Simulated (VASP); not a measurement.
# WO3 (Pm-3m) in VASP: QSGW quasiparticle levels with PBE

Aim: the QSGW quasiparticle levels of WO3 with PBE.

Program: VASP 6.6.1. These are calculated values, not measurements. Logs are shortened: lines on timing, memory, paths and dates and some standing lists are left out, and cuts for length are marked.

## Step 1: The structure

Symmetry: Pm-3m, No. 221, cubic system. The conventional cell has a = 3.806 Å, b = 3.806 Å, c = 3.806 Å, α = 90.00°, β = 90.00°, γ = 90.00°. W (site symmetry m-3m) has 6 O at 1.90 Å as nearest neighbours. O (site symmetry 4/mmm) is surrounded by 2 W at 1.90 Å.

The cell comes from a database or a generator and needn't be the stable form of this composition.

## Step 2: QSGW quasiparticle levels, PBE

Input file POSCAR:

```
WO3
1.0
    3.8062047500      0.0000000000      0.0000000000
    0.0000000000      3.8062047500      0.0000000000
    0.0000000000      0.0000000000      3.8062047500
W O
1 3
Direct
    0.0000000000      0.0000000000      0.0000000000
    0.5000000000      0.0000000000      0.0000000000
    0.0000000000      0.5000000000      0.0000000000
    0.0000000000      0.0000000000      0.5000000000
```

Input file INCAR.step1:

```
PREC     = Accurate       # precision mode
ENCUT    = 500            # plane-wave cutoff, eV
EDIFF    = 1E-8           # SCF threshold, eV
ISMEAR   = 0              # smearing method
SIGMA    = 0.01           # smearing width, eV
LREAL    = F              # projectors in reciprocal space
LASPH    = T              # aspherical terms in the spheres
NELM     = 60             # most SCF steps
ALGO     = Normal         # electronic algorithm
LWAVE    = T              # write WAVECAR
LCHARG   = F              # write CHGCAR
GGA      = PE             # functional
```

Input file INCAR.step2:

```
PREC     = Accurate       # precision mode
ENCUT    = 500            # plane-wave cutoff, eV
EDIFF    = 1E-8           # SCF threshold, eV
ISMEAR   = 0              # smearing method
SIGMA    = 0.01           # smearing width, eV
LREAL    = F              # projectors in reciprocal space
LASPH    = T              # aspherical terms in the spheres
NELM     = 1              # most SCF steps
ALGO     = Exact          # electronic algorithm
LWAVE    = T              # write WAVECAR
LCHARG   = F              # write CHGCAR
GGA      = PE             # functional
NBANDS   = 150            # bands
LOPTICS  = T              # frequency-dependent dielectric function
ISTART   = 1
```

Input file INCAR.step3:

```
PREC     = Accurate       # precision mode
ENCUT    = 500            # plane-wave cutoff, eV
EDIFF    = 1E-8           # SCF threshold, eV
ISMEAR   = 0              # smearing method
SIGMA    = 0.01           # smearing width, eV
LREAL    = F              # projectors in reciprocal space
LASPH    = T              # aspherical terms in the spheres
ALGO     = QPGW           # electronic algorithm
LWAVE    = F              # write WAVECAR
LCHARG   = F              # write CHGCAR
GGA      = PE             # functional
NELMGW   = 4            
NBANDS   = 150            # bands
ENCUTGW  = 150            # cutoff of the response function
NOMEGA   = 48             # frequency points
PRECFOCK = Fast         
ISTART   = 1            
NBANDSGW = 28
```

Input file KPOINTS:

```
regular mesh
0
Gamma
  4 4 4
```

Potentials or basis: VASP PAW PBE potentials, release 64 (W_sv_GW, O_GW).

Launch:

```console
$ cat potpaw_PBE.64/W_sv_GW/POTCAR potpaw_PBE.64/O_GW/POTCAR > POTCAR
$ cp INCAR.step1 INCAR
$ mpirun -np 1 vasp_std > vasp.out
$ cp INCAR.step2 INCAR
$ mpirun -np 1 vasp_std > vasp.out
$ cp INCAR.step3 INCAR
$ mpirun -np 1 vasp_std > vasp.out
```

OUTCAR:

```text
PREC = Accurate
   ENCUT = 500
   EDIFF = 1E-8
   ISMEAR = 0
   LREAL = F
   LASPH = T
   GGA = PE
   NELMGW = 4
   ENCUTGW = 150
   PRECFOCK = Fast
   ISTART = 1

 ion  position               nearest neighbor table
   1  0.000  0.000  0.000-   2 1.90   3 1.90   4 1.90   4 1.90   3 1.90   2 1.90
   2  0.500  0.000  0.000-   1 1.90   1 1.90
   3  0.000  0.500  0.000-   1 1.90   1 1.90
   4  0.000  0.000  0.500-   1 1.90   1 1.90

  LATTYP: Found a simple cubic cell.
 ALAT       =     3.8062047500

  Lattice vectors:

 A1 = (   3.8062047500,   0.0000000000,   0.0000000000)
 A2 = (   0.0000000000,   3.8062047500,   0.0000000000)
 A3 = (   0.0000000000,   0.0000000000,   3.8062047500)

Analysis of symmetry for initial positions (statically):
=====================================================================
 Subroutine PRICEL returns:
 Original cell was already a primitive cell.

 Routine SETGRP: Setting up the symmetry group for a
 simple cubic supercell.

 Subroutine GETGRP returns: Found 48 space group operations
 (whereof 48 operations were pure point group operations)
 out of a pool of 48 trial point group operations.

The static configuration has the point symmetry O_h .

Analysis of symmetry for dynamics (positions and initial velocities):
=====================================================================
 Subroutine PRICEL returns:
 Original cell was already a primitive cell.

 Routine SETGRP: Setting up the symmetry group for a
 simple cubic supercell.

 Subroutine GETGRP returns: Found 48 space group operations
 (whereof 48 operations were pure point group operations)
 out of a pool of 48 trial point group operations.

The dynamic configuration has the point symmetry O_h .

 Subroutine INISYM returns: Found 48 space group operations
 (whereof 48 operations are pure point group operations),
 and found     1 'primitive' translations

----------------------------------------------------------------------------------------

                                     Primitive cell

  volume of cell :      55.1412

  direct lattice vectors                    reciprocal lattice vectors
     3.806204750  0.000000000  0.000000000     0.262728903  0.000000000  0.000000000
     0.000000000  3.806204750  0.000000000     0.000000000  0.262728903  0.000000000
     0.000000000  0.000000000  3.806204750     0.000000000  0.000000000  0.262728903

  length of vectors
[... 42 lines left out ...]
            Coordinates               Weight
  0.000000  0.000000  0.000000      1.000000
  0.250000  0.000000  0.000000      6.000000
  0.500000  0.000000  0.000000      3.000000
  0.250000  0.250000  0.000000     12.000000
  0.500000  0.250000  0.000000     12.000000
  0.500000  0.500000  0.000000      3.000000
  0.250000  0.250000  0.250000      8.000000
  0.500000  0.250000  0.250000     12.000000
  0.500000  0.500000  0.250000      6.000000
  0.500000  0.500000  0.500000      1.000000
   k-points           NKPTS =     10   k-points in BZ     NKDIM =     64   number of bands    NBANDS=    150
   number of dos      NEDOS =    301   number of ions     NIONS =      4
   total plane-waves  NPLWV =  21952
   dimension x,y,z NGX =    28 NGY =   28 NGZ =   28
   dimension x,y,z NGXF=    56 NGYF=   56 NGZF=   56
   ions per type =               1   3
   NGX,Y,Z   is equivalent  to a cutoff of  12.23, 12.23, 12.23 a.u.
   NGXF,Y,Z  is equivalent  to a cutoff of  24.46, 24.46, 24.46 a.u.
 SYSTEM =  unknown system
   PREC   = accura    normal or accurate (medium, high low for compatibility)
   ISTART =      1    job   : 0-new  1-cont  2-samecut
   ICHARG =      0    charge: 1-file 2-atom 10-const
   ISPIN  =      1    spin polarized calculation?
   LNONCOLLINEAR =      F non collinear calculations
   LSORBIT =      F    spin-orbit coupling
   LASPH  =      T    aspherical Exc in radial PAW
   ENCUT  =  500.0 eV  36.75 Ry    6.06 a.u.   6.94  6.94  6.94*2*pi/ulx,y,z
   NELM   =     60;   NELMIN=  2; NELMDL=  0     # of ELM steps
   EDIFF  = 0.1E-07   stopping-criterion for ELM
   LREAL  =      F    real-space projection
   EDIFFG = 0.1E-06   stopping-criterion for IOM
   NSW    =      0    number of steps for IOM
   IBRION =     -1    ionic relax: 0-MD 1-quasi-New 2-CG
   NFREE  =      0    steps in history (QN), initial steepest desc. (CG)
   ISIF   =      0    stress and relaxation
   ISYM   =      3    0-nonsym 1-usesym 2-fastsym
   POTIM  = 0.5000    time-step for ionic-motion
   TEBEG  =    0.0;   TEEND  =   0.0 temperature during run
   PSTRESS=    0.0 pullay stress
   NELECT =      32.0000    total number of electrons
   NUPDOWN=      -1.0000    fix difference up-down
   EMIN   =  10.00;   EMAX   =-10.00  energy-range for DOS
   EFERMI =   0.00;   METHOD = LEGACY
   ISMEAR =     0;   SIGMA  =   0.01  broadening in eV -4-tet -1-fermi 0-gaus
   EFERMI_NEDOS =   21; number of points for ismear=-14 and -15
   IALGO  =     38    algorithm
   IMIX   =      4    mixing-type and parameters
     AMIX     =   0.40;   BMIX     =  1.00
     AMIX_MAG =   1.60;   BMIX_MAG =  1.00
  volume/ion in A,a.u.               =      13.79        93.03
  Fermi-wavevector in a.u.,A,eV,Ry     =   1.365524  2.580466 25.370183  1.864656
  Thomas-Fermi vector in A             =   2.491745
   LORBIT       =      0    0 simple, 1 ext, 2 COOP (PROOUT), +10 PAW based schemes
   GGA     = PE    functional components
   LHFCALC =     T    Hartree Fock is set to
   PRECFOCK=fast      Normal, Fast or Accurate (Low or Medium for compatibility)
   ENCUT4O =  -1.0   cutoff for four orbital integrals eV
   NKREDX  =     1    reduce k-point grid by
   NKREDY  =     1    reduce k-point grid by
   NKREDZ  =     1    reduce k-point grid by
   AEXX    =    1.0000 exact exchange contribution
   HFSCREEN=    0.0000 screening length (either q_TF or 0.3 A-1)
   HFSCREENC=   0.0000 screening length for correlation (either q_TF or 0.3 A-1)
   ENCUTFOCK=  -1.0 apply spherical cutoff to Coloumb kernel
   IVDW    =     0    specifies the selected vdW correction
   LEPSILON=     F    determine dielectric tensor
   LRPA    =     F    only Hartree local field effects (RPA)
   LRPAFORCE           =     F    calculate RPA forces
   ENCUTGW             = 150.0    cutoff for response function in eV
   ENCUTGWSOFT         = 120.0    soft cutoff for Coulomb kernel in GW response function in eV
   ENCUTLF             =  -1.0    cutoff for local field effects
   NELMGW              =     4    number of iterations in solving QP/BSE equation
   NELMHF              =     1    number of iterations in the inner HF iteration
   NKREDLFX            =     1    NKREDLFY  =   1   NKREDLFZ  =   1
 non-spin polarized calculation
 Gauss-broadening in eV      SIGMA  =   0.01
  energy-cutoff  :      500.00
  volume of cell :       55.14
 maximum number of plane-waves:      1420
 NGX is ok and might be reduce to    28
  NGX = 16; NGY = 16; NGZ = 16
   NGX = 13   NGY = 13   NGZ = 13
 maximum number of plane-waves:       251

 QP shifts <psi_nk| G(iteration)W_0 |psi_nk>: iteration 1
 for sc-GW calculations column KS-energies equals QP-energies in previous step
 and V_xc(KS)=  KS-energies - (<T + V_ion + V_H > + <T+V_H+V_ion>^1  + <V_x>^1)

 k-point   1 :       0.0000    0.0000    0.0000
  band No.  KS-energies  QP-energies   sigma(KS)   V_xc(KS)     V^pw_x(r,r')   Z            occupation Imag(sigma)

      1     -72.9578     -74.1508     -24.5496     -22.5771     -38.6324       0.6048       2.0000       2.6264
      2     -37.1200     -38.7733     -23.7129     -21.3634     -31.7811       0.7037       2.0000       1.4240
      3     -37.1200     -38.7733     -23.7129     -21.3634     -31.7811       0.7037       2.0000       1.4240
      4     -37.1200     -38.7733     -23.7129     -21.3634     -31.7811       0.7037       2.0000       1.4240
      5     -16.4929     -17.7582     -20.9783     -19.0713     -30.7353       0.6635       2.0000       2.0119
      6     -15.7023     -16.9318     -21.8712     -20.0139     -31.4851       0.6620       2.0000       1.8563
[... 1608 lines left out ...]
     27      17.6599      17.6950      17.6845      17.6898       0.8207       0.0000
     28      17.6599      17.6950      17.6845      17.6898       0.8207       0.0000
```

OUTCAR.step1:

```text
PREC = Accurate
   ENCUT = 500
   EDIFF = 1E-8
   ISMEAR = 0
   LREAL = F
[... 442 lines left out ...]
      0.00000      0.00000      0.00000         0.000000      0.000000      0.000000
      1.90310      0.00000      0.00000         0.000000      0.000000      0.000000
      0.00000      1.90310      0.00000         0.000000      0.000000      0.000000
      0.00000      0.00000      1.90310         0.000000      0.000000      0.000000
 -----------------------------------------------------------------------------------
    total drift:                               -0.000000      0.000000     -0.000000

  FREE ENERGIE OF THE ION-ELECTRON SYSTEM (eV)
  ---------------------------------------------------
  free  energy   TOTEN  =       -38.5320106611 eV

  energy  without entropy=      -38.5320106611  energy(sigma->0) =      -38.53201066
```

OUTCAR.step2:

```text
PREC = Accurate
   ENCUT = 500
   EDIFF = 1E-8
   ISMEAR = 0
   LREAL = F
[... 858 lines left out ...]
     0.00000    16.81378    16.81378    16.81378    -0.00000    -0.00000    -0.00000
     2.10088   -11.72342   -11.72342   -11.72342    -0.00000    -0.00000    -0.00000
     4.20177     2.95719     2.95719     2.95719     0.00000     0.00000     0.00000
     6.30265     1.40517     1.40517     1.40517     0.00000     0.00000     0.00000
     8.40353     2.05249     2.05249     2.05249    -0.00000     0.00000     0.00000
    10.50441    -0.68910    -0.68910    -0.68910     0.00000     0.00000    -0.00000
[... 92 lines left out ...]
   205.88652     0.98141     0.98141     0.98141     0.00000     0.00000     0.00000
   207.98741     0.98180     0.98180     0.98180     0.00000     0.00000     0.00000
```

It took 44 min on 1 thread of Intel Xeon Platinum 8488C (Sapphire Rapids), shared host; peak memory 0.97 GiB.

Results:

- Band gap on the k mesh, mean-field level: 0.59 eV, indirect (least direct gap 1.64 eV)
- Quasiparticle gap: 1.89 eV
- Least direct quasiparticle gap: 3.11 eV

Quasiparticle gap after each update of the energies (eV): 1.49, 1.77, 1.89, 1.89

Caveat: bands, screening cutoff and mesh are small and nothing is extrapolated, so the quasiparticle values aren't converged; spin-orbit coupling is left out, which moves the levels of the heavy elements. A k mesh can miss the band edges.
